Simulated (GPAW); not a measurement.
# Cu (P-1) in GPAW: single point with PBE

Aim: the single point of Cu with PBE.

Program: GPAW 26.7.0. These are calculated values, not measurements. Logs are shortened: lines on timing, memory, paths and dates and some standing lists are left out, and cuts for length are marked. The log counts tension as positive stress, the text compression.

### 1 The cell of the first run

The typed cell holds 1 atom: a = 2.565 Å, b = 2.598 Å, c = 2.506 Å, α = 59.95°, β = 60.31°, γ = 59.68°.

### 2 Single point, PBE (cell sheared at random, sigma 0.01, atoms nudged by 0.01 Å)

Contents of run.py:

```python
from ase.dft.bandgap import bandgap
from ase.io import read, write
from ase.units import GPa
from gpaw import GPAW, PW, setup_paths

setup_paths.insert(0, '.')

atoms = read('Cu.xyz')

calc = GPAW(mode=PW(800),
            xc='PBE',
            kpts={'size': (10, 10, 10), 'gamma': True},
            occupations={'name': 'fermi-dirac', 'width': 0.05},
            setups='sg15',
            nbands=-9,
            maxiter=120,
            txt='gpaw.txt')
atoms.calc = calc
energy = atoms.get_potential_energy()
forces = atoms.get_forces()
stress = atoms.get_stress()
calc.write('gs.gpw')
write('result.traj', atoms)
print(f'Energy: {energy:.6f} eV')
print('Forces (eV/A):')
print(forces.round(4))
print('Stress (GPa):', (stress / GPa).round(3))
print('Fermi level:', round(calc.get_fermi_level(), 4), 'eV')
print(f'Gap: {bandgap(calc)[0]:.4f} eV, direct: {bandgap(calc, direct=True)[0]:.4f} eV')
```

Contents of Cu.xyz:

```xyz
1
Lattice="-0.0044255800 1.7884307700 1.8385346600 1.8229069400 -0.0174867600 1.8515958300 1.7828182100 1.7614032200 0.0226019700" Properties=species:S:1:pos:R:3 pbc="T T T"
Cu     0.0000000000      0.0000000000      0.0000000000
```

Potentials or basis: SG15 ONCV 1.2, pw.

The run is started by

```sh
> OMP_NUM_THREADS=1 python run.py
```

gpaw.txt:

```text
__  _  _
 | _ |_)|_||  |
 |__||  | ||/\| - 26.7.0

Input parameters:
  mode=PW(ecut=800.0),
  kpts=MonkhorstPack(size=(10, 10, 10), gamma=True),
  maxiter=120,
  nbands=-9,
  occupations=Occupations(name='fermi-dirac', width=0.05),
  setups={'default': 'sg15'},
  xc=XC(name='PBE')

Diagonalizing LCAO Hamiltonian
Converting LCAO to pw mode

       Cu

Atoms  # Å, Bohr magnetons
|   | symbol |        x |        y |        z |    initial magnetic moments |
|---|--------|----------|----------|----------|-----------------------------|
| 0 |     Cu | 0.000000 | 0.000000 | 0.000000 | ( 0.0000,  0.0000,  0.0000) |

Unit cell  # Å
| periodic |         x |         y |        z |  lengths |    angles |
|----------|-----------|-----------|----------|----------|-----------|
|      yes | -0.004426 |  1.788431 | 1.838535 | 2.564900 | 59.951402 |
|      yes |  1.822907 | -0.017487 | 1.851596 | 2.598404 | 60.312182 |
|      yes |  1.782818 |  1.761403 | 0.022602 | 2.506291 | 59.676266 |

Number of symmetries: 2
Symmetry operations  # r_c * U_cc + t_c -> r_c
|   | kind |            matrix            |
|---|------|------------------------------|
| 0 |  E   |  1, 0, 0,  0, 1, 0,  0, 0, 1 |
| 1 |  i   | -1, 0, 0,  0,-1, 0,  0, 0,-1 |

BZ-sampling:
  Number of BZ points: 1000
  Number of IBZ points: 504

  Monkhorst-Pack size: [10, 10, 10]
  Monkhorst-Pack shift: [0.05, 0.05, 0.05]

K-points  # in reciprocal-cell coordinates
|     |                                coordinates |     weight |
|-----|--------------------------------------------|------------|
|   0 | (  0.00000000,   0.00000000,   0.00000000) | 0.00100000 |
|   1 | (  0.00000000,   0.00000000,   0.10000000) | 0.00200000 |
|   2 | (  0.00000000,   0.00000000,   0.20000000) | 0.00200000 |
|   3 | (  0.00000000,   0.00000000,   0.30000000) | 0.00200000 |
|   4 | (  0.00000000,   0.00000000,   0.40000000) | 0.00200000 |
|   5 | (  0.00000000,   0.00000000,   0.50000000) | 0.00100000 |
|   6 | (  0.00000000,   0.10000000,  -0.40000000) | 0.00200000 |
|   7 | (  0.00000000,   0.10000000,  -0.30000000) | 0.00200000 |
|   8 | (  0.00000000,   0.10000000,  -0.20000000) | 0.00200000 |
|   9 | (  0.00000000,   0.10000000,  -0.10000000) | 0.00200000 |
| ... |                                            |            |
| 503 | (  0.50000000,   0.50000000,   0.50000000) | 0.00100000 |

Plane wave coefficients: 618
Cutoff: 800.0 eV

Spin-components: 1 (collinear spins)
Bands:           18
Projectors:      6
Spin-degeneracy: 2
Datatype:        complex128

Parallelization:
  kpt:    1
  domain: 1
  band:   1

Density:
  Valence electrons: 19.0
  Components: 1
  Grid points: [18 18 18]
  Charge: 0.0  # |e|

Potential:
  Grid points: [18 18 18]

species:
  Norm-conserving UPF setup:
    Element:   Cu
    Z:         29
    Valence: 19.0
  Projectors:
    l=0 rcut=1.95
    l=0 rcut=1.95
    l=1 rcut=1.95
    l=1 rcut=1.95
    l=2 rcut=1.95
    l=2 rcut=1.95
  No states stored on this setup
  Local potential cutoff: 2.02
  Comp charge cutoff:     2.02
  File: ./Cu_ONCV_PBE-1.2.upf

    LCAO basis set for Cu:
      Name: atompaw.sz
      This basis set was not loaded from a file
      Number of radial functions: 4
      Number of spherical harmonics: 10
        l=0, rc=8.9500 Bohr: 3s e=-4.232 f=2.000
        l=0, rc=8.9500 Bohr: 4s e=-0.179 f=1.000
        l=1, rc=8.9500 Bohr: 3p e=-2.659 f=6.000
        l=2, rc=8.9500 Bohr: 3d e=-0.194 f=10.000
      Number of RI-basis functions 0

Reference energy: 0.000000  # eV

eigensolver:
  PPCG
  Converge bands: occupied
  niter=2

density mixing:
  MSR1-Mixer
  Pratt-step length: 0.05
  Maximum mixing coefficient: 0.75
  Old densities: 10
  SVD Regularization: 0.005
  Good broyden scale: 1.0
  Trust region scale: 1.0
  Backstep threshold: 4.0
  History deletion threshold: 6.0
  Fourier metric: weight=20.0, sigma=0.015

occupation numbers:
  Fermi-Dirac:
    width: 0.0500  # eV

poisson solver:
  ecut: 6400.0  # eV

xc functional:
  name: PBE with 2 nearest neighbor stencil

convergence criteria:
- Maximum [total energy] change in last 3 cyles: 0.0005 eV / valence electron
- Maximum integral of absolute [dens]ity change: 0.0001 electrons / valence electron
- Maximum integral of absolute [eigenst]ate change: 4e-08 eV^2 / valence electron
maximum number of iterations: 120

SCF iterations
|iter     | |      energy | eigst |  dens |
|---------|-|-------------|-------|-------|
|iter:   1| |-4968.075655 | +0.59 |       |
|iter:   2| |-4967.960788 | -1.31 | -1.23 |
|iter:   3| |-4967.611149 | -0.91 | -1.28 |
|iter:   4| |-4967.529224 | -1.97 | -1.66 |
|iter:   5| |-4967.529878 | -3.66 | -2.29 |
|iter:   6| |-4967.529883c| -5.62 | -3.43 |
|iter:   7| |-4967.529883c| -7.06 | -4.18c|
|iter:   8| |-4967.529882c| -8.00c| -5.08c|

Converged in 8 steps
Energy contributions relative to reference atoms: (reference = 0.000000)

Energy contributions:
  Kinetic:         585.894663
  Coulomb:       -6082.186411
  Zero:           1002.670872
  External:          0.000000
  Xc:             -473.906937
  Entropy:          -0.004139
  Spinorbit:         0.000000
  ----------------------------
  Free energy:   -4967.531952
  Extrapolated:  -4967.529882

dipole moment: (-34.212346, -33.557299, -35.270958)  # |e|*Ang

Fermi level: 10.644
Eigenvalues  # (at kpt = [0.000, 0.000, 0.000])
| band index |      eig [eV] | occ [0-2] |
|------------|---------------|-----------|
|          0 |      -102.483 |     2.000 |
|        ... |               |           |
|          2 |       -59.614 |     2.000 |
|          3 |       -59.608 |     2.000 |
|          4 |         1.375 |     2.000 |
|          5 |         7.509 |     2.000 |
|          6 |         7.616 |     2.000 |
|          7 |         7.765 |     2.000 |
[... 8 lines left out ...]
|         16 |        39.429 |     0.000 |
|         17 |        42.334 |     0.000 |

No gap
No difference between direct/indirect transitions

Forces  # eV/Ang
|       x |       y |       z |
|---------|---------|---------|
| 0.00000 | 0.00000 | 0.00000 |  # Cu   0

Stress tensor  # eV/Ang^3
|         x |         y |         z |
|-----------|-----------|-----------|
|  1.068913 | -0.009802 |  0.006786 |
| -0.009802 |  1.062619 | -0.000336 |
|  0.006786 | -0.000336 |  1.072161 |

# Writing to gs.gpw (mode='')
```

Wall time 2 min (1 thread of Arm Neoverse V1, shared host); peak memory 0.26 GiB.

What came out:

| Item | Value |
| --- | --- |
| Free energy | -4967.5320 eV |
| Pressure | -171.1 GPa |
| Band gap on the k mesh | none (metal or under the smearing width) |

Caveat: the pressure on the cell as given is tens of GPa.
